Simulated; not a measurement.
The system is BaTe.

```
Ba Te
1.0
     0.00000    3.41000    3.41000
     3.41000    0.00000    3.41000
     3.41000    3.41000    0.00000
Ba Te
1 1
Direct
  0.00000 0.00000 0.00000
  0.50000 0.50000 0.50000
```

Base run:

- Program: an electronic-structure code
- Functional: LDA
- Potentials or basis: all-electron LAPW, scalar-relativistic
- Cutoff: 136 eV (chosen from the basis error)
- Basis error allowed: 0.001 eV/atom
- k mesh: 7 × 7 × 7
- Occupations: fermi-dirac, width 0.05 eV
- Spin: no spin polarisation

Its results: band gap on the k mesh 1.36 eV, indirect (least direct gap 1.71 eV); pressure 0.8 GPa.

Question: The run is repeated on the same cell with these changes: functional from LDA to r2SCAN. What comes out?

Answer: Band gap on the k mesh 1.83 eV, indirect (least direct gap 2.18 eV); pressure 4.1 GPa.

r2SCAN gives the wider gap, since meta-GGAs in the generalised Kohn-Sham scheme recover part of the derivative discontinuity.

Caveats: spin-orbit coupling is left out, which moves the levels of the heavy elements.

A k mesh can miss the band edges.

Wall times with 2 atoms in the input: LDA band structure, 19 s; r2SCAN band structure, 22 s. They ran on one thread of AMD EPYC 7R43 (Zen 3). The times give a sense of scale, and aren't a controlled comparison. The hosts were shared, so the times are rough. The program was a development build.
